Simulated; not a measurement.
# CuRhO2: further runs on the relaxed cell, part 3 of 4

This session takes CuRhO2 and sets out to repeat the electronic structure at other levels of theory.

DFT PBE, scalar-relativistic, plane waves, PAW. Earlier steps stand in the parts before. Steps at another level of theory say so in their titles or inputs.

**5. Level of theory: PBE+U**

The input, input.yaml:

```yaml
crystal:
  lattice:
    - [1.5611249357, 0.9013159019, 5.7057943949]
    - [-1.5611249357, 0.9013159019, 5.7057943949]
    - [0.0, -1.8026318038, 5.7057943949]
  atoms:
    - { symbol: Cu, position: [0.0, 0.0, 0.0], spin: 1.0 }
    - { symbol: Rh, position: [0.5, 0.5, 0.5], spin: 1.0 }
    - { symbol: O, position: [0.1078726739, 0.1078726739, 0.1078726739] }
    - { symbol: O, position: [0.8921273261, 0.8921273261, 0.8921273261] }
basis:
  ecutwfc: 420
kpoints:
  mp_grid: { grid: [12, 12, 12] }
  band_path:
    path:
      - [[0.0, 0.0, 0.0], [0.5, 0.5, 0.5], [0.81669804, 0.18330196, 0.5]]
      - [[0.5, -0.18330196, 0.18330196], [0.5, 0.0, 0.0], [0.0, 0.0, 0.0], [0.34165098, -0.34165098, 0.0]]
      - [[0.65834902, 0.0, 0.34165098], [0.5, 0.0, 0.5], [0.0, 0.0, 0.0]]
    npoints: 14
hamiltonian:
  xc: pbe
  hubbard: { sites: [{ species: Cu, l: d, u_eff: 4.0 }] }
scf:
  occupations: { method: gaussian, width: 0.02 }
  n_extra_bands: 10
output:
  forces: true
  stress: true
  eigenvalues: true
  populations: true
  dos: { projected: true, de: 0.02, nscf_kmesh: { grid: [18, 18, 18] } }
  bader: true
  write_density: true
  write_potential: true
  elf: true
  volumetric_format: npy
magnetization:
  spin_polarized: true
```

Run with:

```console
$ dft run input.yaml --threads 1 --pin off --max-ram 2560MiB --backend cpu --events-out ev --progress --plain --runs-dir out
```

Log:

```text
Warning: RAYON_NUM_THREADS=1 ignored (pool sized by the plan → 1); use --threads N
basis.fft_grid_basis auto: the FFT boxes are laid along the combinations [[1, -1, 0], [0, 1, 0], [0, -1, 1]] of the cell's own vectors, 3.122, 5.984 and 3.122 Å long. The dense box has 24×40×24 points. Along the cell's own vectors, as sized, it would have 40×40×40, 2.78 times as many. Of the 12 symmetry operations that the crystal satisfies within crystal.symmetry.tolerance (time reversal apart; of a slab, those that keep its plane) the dense box along the cell's own vectors carries 12, and the one as laid loses 8 of those. basis.fft_grid_basis: typed keeps the cell's own vectors: state it where this run's energies or levels are differenced outside the engine with another run's, or held beside a run that keeps those vectors. Those combinations have planes normal to reciprocal vector 3, as the cell's own vectors have. Each planar average written beside output.write_density, output.write_potential has a row for each plane of the box: 24. The volumetric files lie along those combinations, not along the cell's own vectors: a cube or XSF file states them, and fields.json those of NumPy files.
Cu: projections on atomic orbitals take those of the free atom [Ne] 3s2 3p6 3d10 4s1, of charge +0.00 (hamiltonian.pseudopotentials.projection_atoms); the dataset's partial waves leave at most 2.0e-6 of an orbital's norm unspanned inside its sphere
Rh: projections on atomic orbitals take those of the free atom [Ar 3d10] 4s2 4p6 4d8 5s1, of charge +0.00 (hamiltonian.pseudopotentials.projection_atoms); the dataset's partial waves leave at most 8.9e-6 of an orbital's norm unspanned inside its sphere
O: projections on atomic orbitals take those of the free atom [He] 2s2 2p4, of charge +0.00 (hamiltonian.pseudopotentials.projection_atoms); the dataset's partial waves leave at most 1.9e-8 of an orbital's norm unspanned inside its sphere
scf.n_extra_bands = 10 over 24 filled bands (N_el = 48.0): the run solves 34 bands
Engine: dft, x86_64-unknown-linux-gnu
Pseudopotentials: kind: paw
Pseudopotential: Cu, paw, valence charge 19, recommended cutoff 420 eV (normal), Cu.paw
Pseudopotential: Rh, paw, valence charge 17, recommended cutoff 420 eV (normal), Rh.paw
Pseudopotential: O, paw, valence charge 6, recommended cutoff 420 eV (normal), O.paw
Functional definition: PBE
  parameter kappa = 0.804
  parameter beta = 0.06672455060314922
  exchange = pbe_x(kappa = kappa, mu = beta*pi^2/3)
  correlation = pbe_c(beta = beta)
Crystal: 4 atoms, lattice volume = 48.171 Å³
Basis set: ecut = 420 eV, 949 PW (Γ), FFT grids on a1−a2, a2, −a2+a3, exchange–correlation on 48×80×48 points (8 copies of the dense FFT grid, shifted against one another)
Bands: 34, of which v1, the nominal top of the filled ones, is band 24 counted from 1 (23 counted from 0)
Symmetry: 12 space group operations
Space group: R-3m (ITA 166), of the structure as read, at distance tolerance 3.6e-5 Å
Magnetic group: BNS 166.97 (UNI 1327), of the structure as read, at distance tolerance 3.6e-5 Å
k-points: 189 of 1728
Non-local potential: Cu, projectors of the file, l = 0: 3, l = 1: 2, l = 2: 3, l = 3: 1
Non-local potential: Rh, projectors of the file, l = 0: 3, l = 1: 2, l = 2: 2, l = 3: 1
Non-local potential: O, projectors of the file, l = 0: 2, l = 1: 2, l = 2: 1
PAW form: soft (Blöchl's): semilocal exchange-correlation on the pseudo side does not see the compensation charge
PAW one-centre angular grid: Cu, 590 points (default); XC on 64 Gauss nodes
PAW one-centre angular grid: Rh, 590 points (default); XC on 64 Gauss nodes
PAW one-centre angular grid: O, 110 points (default); XC on 64 Gauss nodes
Initial density: superposition of atomic densities (chi_scale 0.1, normalization cell, long waves kept (reshape's long-wave potential 0.51 eV rms))
Starting moments: Σ|m| = 2 μB on 2 of 4 sites
Initial wavefunctions: pseudopotential atomic-orbital guess
Functional: x = pbe(κ = 0.804, μ = 0.2195149727645171), c = pbe(β = 0.06672455060314922)
SCF iter   1: F=—  HF=-14161.809906 eV  |F-HF|=—  |Δ(HF+E_count)|=         —  Δρ=1.28e-1 (↑8.17e-2 ↓1.28e-1)  dr2=2.14e1  dr2_m=2.06e0  M=0.869 μB ∫|m|=0.883 μB  β_m=0.30  ethr=3.10e-3  ⟨swp⟩=5.6  Hψ=50958  notcnv=0
preconditioner: auto → Kerker (q_TF=auto, 2.727 Å⁻¹)  [metal: Δε(μ)=0.002 eV  Ē_g=14.997 eV  σ=0.020 eV  W_gap=0.06  n_scr=16 (ndim 8)  ℏωp=30.3 eV  f_vac=0.007  D(μ)=9.99/eV (n_scr^D=166)]
spin=Collinear: Kerker preconditioning applied to the charge; magnetization (m = ρ↑ − ρ↓) channel mixes plain (no charge-response kernel on spin).
SCF iter   2: F=—  HF=-14160.205511 eV  |F-HF|=—  |Δ(HF+E_count)|=    1.60e0  Δρ=7.55e-2 (↑7.29e-2 ↓7.55e-2)  dr2=3.06e0  dr2_m=1.43e0  M=0.022 μB ∫|m|=0.274 μB  β_m=0.30  ethr=3.10e-3  ⟨swp⟩=2.0  Hψ=23186  notcnv=0  defer=1783
SCF iter   3: F=—  HF=-14160.014675 eV  |F-HF|=—  |Δ(HF+E_count)|=   1.91e-1  Δρ=5.29e-2 (↑4.98e-2 ↓5.29e-2)  dr2=1.55e0  dr2_m=7.57e-1  M=0.000 μB ∫|m|=0.211 μB  β_m=0.30  ethr=3.10e-3  ⟨swp⟩=2.0  Hψ=17704  notcnv=0  defer=1878
SCF iter   4: F=—  HF=-14159.862056 eV  |F-HF|=—  |Δ(HF+E_count)|=   1.53e-1  Δρ=3.47e-2 (↑3.47e-2 ↓2.77e-2)  dr2=2.81e-1  dr2_m=3.85e-1  M=0.000 μB ∫|m|=0.173 μB  β_m=0.30  ethr=3.10e-3  ⟨swp⟩=2.1  Hψ=15836  notcnv=0  defer=1877
SCF iter   5: F=—  HF=-14159.884721 eV  |F-HF|=—  |Δ(HF+E_count)|=   2.27e-2  Δρ=2.61e-2 (↑2.61e-2 ↓2.00e-2)  dr2=1.62e-1  dr2_m=2.03e-1  M=0.000 μB ∫|m|=0.138 μB  β_m=0.30  ethr=5.86e-4  ⟨swp⟩=2.2  Hψ=17965  notcnv=0  defer=1779
SCF iter   6: F=—  HF=-14159.873274 eV  |F-HF|=—  |Δ(HF+E_count)|=   1.14e-2  Δρ=1.77e-2 (↑1.77e-2 ↓1.50e-2)  dr2=4.62e-2  dr2_m=1.09e-1  M=0.000 μB ∫|m|=0.109 μB  β_m=0.30  ethr=3.37e-4  ⟨swp⟩=3.0  Hψ=19176  notcnv=0  defer=1781
SCF iter   7: F=—  HF=-14159.870746 eV  |F-HF|=—  |Δ(HF+E_count)|=   2.53e-3  Δρ=1.24e-2 (↑1.13e-2 ↓1.24e-2)  dr2=1.75e-2  dr2_m=5.87e-2  M=0.000 μB ∫|m|=0.086 μB  β_m=0.30  ethr=9.62e-5  ⟨swp⟩=2.3  Hψ=16909  notcnv=0  defer=1776
Mixer restart at iter 7: flushing history
spin-set hold released at iteration 7 (site moments contracting): the magnetisation degrees of freedom join the quasi-Newton model from the next iteration; the mixer history was flushed
SCF iter   8: F=—  HF=-14159.877971 eV  |F-HF|=—  |Δ(HF+E_count)|=   7.22e-3  Δρ=9.40e-3 (↑7.98e-3 ↓9.40e-3)  dr2=1.08e-2  dr2_m=3.19e-2  M=0.000 μB ∫|m|=0.068 μB  β_m=0.65  ethr=3.64e-5  ⟨swp⟩=2.0  Hψ=13499  notcnv=0  defer=1777
SCF iter   9: F=—  HF=-14159.886375 eV  |F-HF|=—  |Δ(HF+E_count)|=   8.40e-3  Δρ=1.43e-3 (↑1.43e-3 ↓9.17e-4)  dr2=3.95e-3  dr2_m=1.52e-4  M=0.000 μB ∫|m|=0.013 μB  β_m=0.62  ethr=2.24e-5  ⟨swp⟩=2.0  Hψ=17979  notcnv=0  defer=1770
SCF iter  10: F=—  HF=-14159.886009 eV  |F-HF|=—  |Δ(HF+E_count)|=   3.65e-4  Δρ=5.31e-4 (↑5.31e-4 ↓5.04e-4)  dr2=1.47e-3  dr2_m=3.34e-5  M=0.000 μB ∫|m|=0.006 μB  β_m=0.81  ethr=8.23e-6  ⟨swp⟩=2.2  Hψ=14044  notcnv=0  defer=1767
SCF iter  11: F=—  HF=-14159.885888 eV  |F-HF|=—  |Δ(HF+E_count)|=   1.21e-4  Δρ=2.47e-4 (↑2.47e-4 ↓2.37e-4)  dr2=3.96e-4  dr2_m=2.88e-7  M=0.000 μB ∫|m|=0.001 μB  β_m=0.91  ethr=3.06e-6  ⟨swp⟩=2.1  Hψ=15089  notcnv=0  defer=1767
SCF iter  12: F=—  HF=-14159.885803 eV  |F-HF|=—  |Δ(HF+E_count)|=   8.57e-5  Δρ=1.33e-4 (↑7.38e-5 ↓1.33e-4)  dr2=2.32e-5  dr2_m=1.36e-6  M=0.000 μB ∫|m|=0.001 μB  β_m=0.83  ethr=8.24e-7  ⟨swp⟩=2.5  Hψ=16204  notcnv=0  defer=1767
SCF iter  13: F=—  HF=-14159.885816 eV  |F-HF|=—  |Δ(HF+E_count)|=   1.29e-5  Δρ=3.36e-4 (↑3.36e-4 ↓2.70e-4)  dr2=1.05e-4  dr2_m=9.58e-7  M=0.000 μB ∫|m|=0.001 μB  β_m=0.83  ethr=4.83e-8  ⟨swp⟩=2.0  Hψ=20041  notcnv=0  defer=1767
SCF iter  14: F=—  HF=-14159.885799 eV  |F-HF|=—  |Δ(HF+E_count)|=   1.64e-5  Δρ=8.58e-5 (↑8.58e-5 ↓5.01e-5)  dr2=7.90e-6  dr2_m=6.64e-7  M=0.000 μB ∫|m|=0.001 μB  β_m=0.91  ethr=4.83e-8  ⟨swp⟩=2.0  Hψ=19780  notcnv=0  defer=1767
SCF iter  15: F=—  HF=-14159.885799 eV  |F-HF|=—  |Δ(HF+E_count)|=   7.27e-7  Δρ=1.94e-5 (↑7.93e-6 ↓1.94e-5)  dr2=8.67e-8  dr2_m=5.12e-8  M=0.000 μB ∫|m|=0.000 μB  β_m=0.96  ethr=2.08e-10  ⟨swp⟩=12.5  Hψ=95697  notcnv=0
iter 16 did not close the SCF: its close was put off for a magnetic moment that had not settled (scf_convergence_deferred on its scf_iter line)
SCF iter  16: F=-14159.885799 eV  HF=-14159.885799 eV  |F-HF|=9.06e-10  |Δ(HF+E_count)|=   1.15e-7  Δρ=3.24e-6 (↑1.47e-6 ↓3.24e-6)  dr2=4.27e-9  dr2_m=1.13e-9  M=0.000 μB ∫|m|=0.000 μB  β_m=0.94  ethr=1.81e-10  ⟨swp⟩=7.1  Hψ=62397  notcnv=0
iter 17 did not close the SCF: its close was put off for a magnetic moment that had not settled (scf_convergence_deferred on its scf_iter line)
SCF iter  17: F=-14159.885799 eV  HF=-14159.885799 eV  |F-HF|=6.00e-11  |Δ(HF+E_count)|=  9.79e-10  Δρ=7.41e-7 (↑7.41e-7 ↓5.41e-7)  dr2=2.37e-10  dr2_m=1.18e-10  M=0.000 μB ∫|m|=0.000 μB  β_m=0.97  ethr=8.90e-12  ⟨swp⟩=4.0  Hψ=59488  notcnv=0
SCF iter  18: F=-14159.885799 eV  HF=-14159.885799 eV  |F-HF|=9.09e-12  |Δ(HF+E_count)|=  1.66e-10  Δρ=2.19e-7 (↑2.19e-7 ↓2.08e-7)  dr2=3.23e-11  dr2_m=1.16e-11  M=0.000 μB ∫|m|=0.000 μB  ethr=1.00e-12  ⟨swp⟩=4.0  Hψ=51579  notcnv=0
SCF 1 converged in 18 iterations: F = -14159.885799 eV  dr2 = 3.23e-11
WARN: the starting moments were not kept: the SCF closed with an absolute magnetisation of 3.7e-6 μB, where they sum to 2 μB in size (2 sites). That is at most 0.1 of that sum. Measured as dr2_m measures the in/out step, that magnetisation stands 4.3e-12 eV from none, at or under the dr2_threshold of 1.0e-7 eV: it is no larger than a step whose dr2_m would equal this threshold. The system may hold no moment; this SCF shows only that its start led to no more than that. To try another start: raise the starting moments (crystal.atoms[].spin, magnetization.per_species, magnetization.initial_magnetization, or on a non-collinear deck that types none of these the spinor_matrix: blocks that start its atoms; where the total moment is fixed, keep their sum and leave initial_magnetization as it is; typed ones take the place of any that the run laid by itself, positive ones on a crystal's lanthanoids without a Hubbard term where scf.initial_density.shell_occupations: [] is typed) or, if the notice of its spin-set hold's release reads "site moments contracting" or "site moments show no strong build", lengthen the hold (scf.mixing.spin_hold: { on: { confirm: 4 } }). Each may lead to a state that holds a moment. A second SCF, from the converged charge density, with the starting moments and any scf.initial_density.shell_occupations laid on it anew, would have followed, and was not run: the deck does not ask for one (magnetization.retry_lost_moments is false, the default). To let it run, set magnetization.retry_lost_moments: true and run the deck again, where that key's refused combinations let it; where memory then withholds it, that run's warning says so.
NSCF: frozen V_eff on 101 k-points
NSCF: frozen V_eff on 580 k-points
SCF converged after 18 iterations
Magnetization: 0.0000 μB (24.0000 up, 24.0000 down)
Absolute magnetization: 0.0000 μB (∫|ρ↑−ρ↓|, with the PAW one-centre terms)
Spin contamination: 0.0000 ħ² per cell (⟨S²⟩ above its minimum at these occupations)
Per-site moments (μB) at R_I (Å): [(-7.494773258883298e-7, 0.7616803814006005), (7.210287354667601e-7, 0.8516223070097372), (-4.993938956040617e-7, 0.7616803814006007), (-4.993938956217519e-7, 0.7616803814006005)]
Free energy (F): -14159.885799 eV
Harris-Foulkes:  -14159.885799 eV  (|F-HF|=9.09e-12)
Internal energy: -14159.885799 eV  (E = F + TS)
E sigma→0 (E₀):  -14159.885799 eV
Fermi energy:    12.133101 eV
--- Per-component energies (eV) ---
  E_band       = -676.989537
  E_kinetic    = 1219.721353
  E_local      = -7587.313078  (includes V_loc(G=0)·N_el)
  E_nonlocal   = 851.500576
  E_hartree    = 3120.601681
  E_xc         = -454.511862
  E_vxc        = -576.422914  (∫ρ·V_xc dr)
  E_hubbard    = 0.510303  (on-site DFT+U / exact-exchange correction)
  E_vhub       = -18.417010  (the Hubbard potential's part of the band-sum identity)
  E_paw        = -5573.166337  (= ΣΔE_a)
  E_vpaw       = -807.267627  (= ΣTr[D̂ρ^β])
  E_aug_tail   = 0.006119  (compensation charges beyond the density's cutoff)
  E_ewald      = -5737.234554
  E_smearing   = -0.000000  (= −TS)
  E_closure    = -0.000000  (closes the sum)
  Σ components = -14159.885799   (vs F -14159.885799, Δ=0.00e0)
--- Forces (eV/Å), atoms counted from 1 ---
  atom   1  Cu     0.00000000     0.00000000    -0.00000000
  atom   2  Rh     0.00000000     0.00000000    -0.00000000
  atom   3  O      0.00000000     0.00000000     0.43902666
  atom   4  O      0.00000000    -0.00000000    -0.43902666
  max |Σ_I F_I| component: 0.00e0 eV/Å
--- Stress (GPa, compression-positive) ---
       -0.566191       0.000000       0.000000
        0.000000      -0.566191      -0.000000
        0.000000      -0.000000       4.211570
  P = ⅓ Tr σ = 1.0264 GPa (10.264 kbar)
--- Band table (eV; the first three rows and the last of 378) ---
  k-point 0 ↑: bands = ["-99.2169", "-66.7273", "-56.7239", "-56.5688", "-56.5688", "-34.6323", "-34.6323", "-34.4975", "-8.1107", "-6.7195", "3.8682", "5.2260", "5.2260", "7.8751", "7.9393", "8.5727", "8.5727", "8.8265", "8.8265", "8.8675", "8.8675", "10.2527", "10.2527", "11.2592", "13.8572", "14.6705", "14.6705", "18.4812", "19.9632", "24.7555", "28.1869", "28.1869", "28.5468", "28.5468"]
  k-point 1 ↑: bands = ["-99.2168", "-66.7265", "-56.7238", "-56.5692", "-56.5689", "-34.6421", "-34.6345", "-34.4959", "-8.0519", "-6.7447", "3.9566", "5.1743", "5.2864", "7.8162", "8.0106", "8.4848", "8.5004", "8.6525", "8.6667", "8.8800", "8.9344", "10.4039", "10.4770", "11.2769", "13.9755", "14.4774", "14.6153", "18.7704", "20.0943", "24.9560", "26.7424", "27.4644", "27.7522", "28.5674"]
  k-point 2 ↑: bands = ["-99.2167", "-66.7244", "-56.7237", "-56.5704", "-56.5692", "-34.6689", "-34.6406", "-34.4915", "-7.8888", "-6.8127", "4.2037", "5.0845", "5.4504", "7.3087", "8.0478", "8.0840", "8.3829", "8.7111", "8.7156", "8.9855", "8.9995", "10.6155", "10.8825", "11.3294", "13.9682", "14.3544", "14.4799", "19.4343", "20.4799", "24.2350", "25.7068", "26.3138", "26.4929", "27.9593"]
  k-point 188 ↓: bands = ["-99.2168", "-66.7268", "-56.7239", "-56.5688", "-56.5688", "-34.6323", "-34.6323", "-34.4977", "-7.9489", "-6.9449", "4.8975", "5.3568", "5.3568", "6.2151", "7.7353", "7.7353", "7.9789", "8.5831", "8.5831", "10.0601", "10.0601", "10.2134", "10.2134", "11.6812", "14.4241", "14.4241", "15.1010", "16.7614", "20.6431", "25.0130", "27.8779", "27.8779", "28.3040", "28.3040"]
Occupation matrices written to <dir>
--- Löwdin populations: 4 sites ---
  site symbol       q [e]    m [muB]
     0     Cu     18.4536     0.0000
     1     Rh     15.9951     0.0000
     2      O      6.7020    -0.0000
     3      O      6.7020    -0.0000
  spilling = 0.003069 (of n_electrons = 48.000000)
--- Bader charges: 4 sites ---
  site symbol  charge [e]  shift [e]    m [muB]
     0     Cu      0.5538     0.0052     0.0000
     1     Rh      1.2769     0.0039     0.0000
     2      O     -0.9154     0.0007     0.0000
     3      O     -0.9153     0.0007     0.0000
  estimated error of the sums over rays = 3.7e-4 e
```

It took 2.3 min on 1 thread of Intel Xeon Platinum 8559C (Emerald Rapids), shared host; peak memory 1.4 GiB.

Site by site:

```csv
atom,Löwdin electrons,Bader charge (e),Bader volume (Å³)
Cu1,18.45,+0.55,15.8
Rh2,16.00,+1.28,12.4
O3,6.70,-0.92,10.0
O4,6.70,-0.92,10.0
```

From bands.tsv, the levels nearest the gap at the path's corners, in eV from the valence-band top:

| point | band 23 up | band 23 dn | band 24 up | band 24 dn | band 25 up | band 25 dn | band 26 up | band 26 dn |
| --- | --- | --- | --- | --- | --- | --- | --- | --- |
| Γ | -1.49 | -1.49 | -0.49 | -0.49 | 2.11 | 2.11 | 2.92 | 2.92 |
| T | -1.53 | -1.53 | -0.06 | -0.06 | 2.68 | 2.68 | 2.68 | 2.68 |
| H2 | -0.35 | -0.35 | -0.02 | -0.02 | 2.01 | 2.01 | 2.06 | 2.06 |
| H0 | -0.35 | -0.35 | -0.02 | -0.02 | 2.01 | 2.01 | 2.06 | 2.06 |
| L | -0.71 | -0.71 | -0.45 | -0.45 | 1.98 | 1.98 | 2.57 | 2.57 |
| Γ | -1.49 | -1.49 | -0.49 | -0.49 | 2.11 | 2.11 | 2.92 | 2.92 |
| S0 | -0.33 | -0.33 | -0.02 | -0.02 | 1.98 | 1.98 | 2.06 | 2.06 |
| S2 | -0.33 | -0.33 | -0.02 | -0.02 | 1.98 | 1.98 | 2.06 | 2.06 |
| F | -0.70 | -0.70 | -0.27 | -0.27 | 1.78 | 1.78 | 2.81 | 2.81 |
| Γ | -1.49 | -1.49 | -0.49 | -0.49 | 2.11 | 2.11 | 2.92 | 2.92 |

Highest filled and lowest empty level along the path:

```
distance (1/Å)  highest filled (eV)  lowest empty (eV)
          0.00                -0.49               2.11
          0.16                -0.34               2.24
          0.31                -0.15               2.67
          0.47                -0.07               2.69
          0.73                -0.05               2.35
          1.10                -0.15               1.38
          1.46                -0.42               1.59
          1.83                -0.02               2.01
          1.98                -0.11               1.95
          2.19                -0.30               1.99
          2.40                -0.42               1.98
          2.65                -0.43               1.96
          2.98                -0.31               1.82
          3.32                -0.41               2.17
          3.66                -0.48               2.14
          4.03                -0.46               2.30
          4.43                -0.33               1.87
          4.82                -0.20               1.82
          5.11                -0.02               1.98
          5.30                -0.02               1.95
          5.48                -0.13               1.86
          5.66                -0.25               1.79
          5.93                -0.33               1.35
          6.27                -0.22               1.02
          6.62                -0.39               2.06
          6.97                -0.49               2.11
```

States per cell in windows of 1 eV, from dos.tsv and pdos.tsv (zero at the valence-band top):

```
from  to  total  Cu 3d  Rh 4d  O 2p
  -7  -6   3.94   0.36   0.96  2.46
  -6  -5   2.86   0.27   0.56  1.90
  -5  -4   3.41   0.78   0.31  2.22
  -4  -3   3.49   2.79   0.09  0.48
  -3  -2   5.87   4.38   0.53  0.80
  -2  -1   2.17   0.66   1.06  0.31
  -1   0   5.03   0.31   3.61  0.86
   0   1   0.07   0.01   0.04  0.01
   1   2   1.73   0.06   0.93  0.39
   2   3   2.36   0.06   1.20  0.88
   3   4   1.46   0.09   0.16  0.34
   4   5   0.38   0.01   0.03  0.05
   5   6   0.11   0.00   0.00  0.01
```

A further 21 or so states lie below the table's range.

Axes a, b and c in the maps are those of this run's conventional cell (a, b, c = 3.122, 3.122, 17.117 Å).

Density in a lattice plane of the grid's cell (edges 3.12 and 17.12 Å, at 0.000 of the third edge), which holds Cu and Rh and O.

Ten even steps from ' ' (0.03 e/Å³) to '@' (70.31 e/Å³):
```
            
..          
            
            
            
            
            
            
            
::          
            
            
            
            
            
            
            
..          
            
@@..      ..
```
Columns run along the first of these edges and rows up along the second, over one cell in 6 and 20 even steps from the bottom left corner. Atoms in the plane (fractional): Cu at (0.00, 0.00), Rh at (1.00, 0.50), O at (1.00, 0.11), O at (1.00, 0.89).

ELF in the same plane.

Ten even steps from '0' (0.01) to '9' (0.93):
```
211011
383038
741514
001210
002420
001110
011111
001210
622522
872027
622522
001210
011111
001110
002420
001210
741514
383038
211011
931113
```
Columns run along the first of these edges and rows up along the second, over one cell in 6 and 20 even steps from the bottom left corner. Atoms in the plane (fractional): Cu at (0.00, 0.00), Rh at (1.00, 0.50), O at (1.00, 0.11), O at (1.00, 0.89).

Both are smooth fields of the valence electrons: close to the nuclei they are not physical.

Maxima of ELF outside the ion cores: 0.86 in the shell around O, 0.6 Å from O; 0.85 on the O–Rh line, 0.7 Å from O; 0.84 on the O–Cu line, 0.6 Å from O.

(Continued in part 4 of 4.)
